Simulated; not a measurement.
Crystal: Ca3PbO.

```
Pb Ca O
1.0
     4.84700    0.00000    0.00000
     0.00000    4.84700    0.00000
     0.00000    0.00000    4.84700
Pb Ca O
1 3 1
Direct
  0.00000 0.00000 0.00000
  0.50000 0.50000 0.00000
  0.50000 0.00000 0.50000
  0.00000 0.50000 0.50000
  0.50000 0.50000 0.50000
```

Base run:

* Program: an electronic-structure code
* Functional: PBEsol
* Potentials or basis: all-electron LAPW, scalar-relativistic
* Cutoff: 223 eV (chosen from the basis error)
* Basis error allowed: 0.002 eV/atom
* k mesh: 6 × 6 × 6
* Occupations: fermi-dirac, width 0.05 eV
* Spin: no spin polarisation

Its results: pressure -1.6 GPa.

**Question.** The run is repeated on the same cell with these changes: functional from PBEsol to LDA. What comes out?

**Answer.** Pressure -4.1 GPa.

LDA binds more tightly than PBEsol, so the same cell stands under less pressure.

Wall times with 5 atoms in the input: PBEsol band structure, 50 s; LDA band structure, 50 s. They ran on 4 threads of Intel Xeon at 2.5 GHz (Skylake/Cascade Lake). This isn't a like-for-like benchmark. The hosts were shared, so the times are rough. The program was a development build.
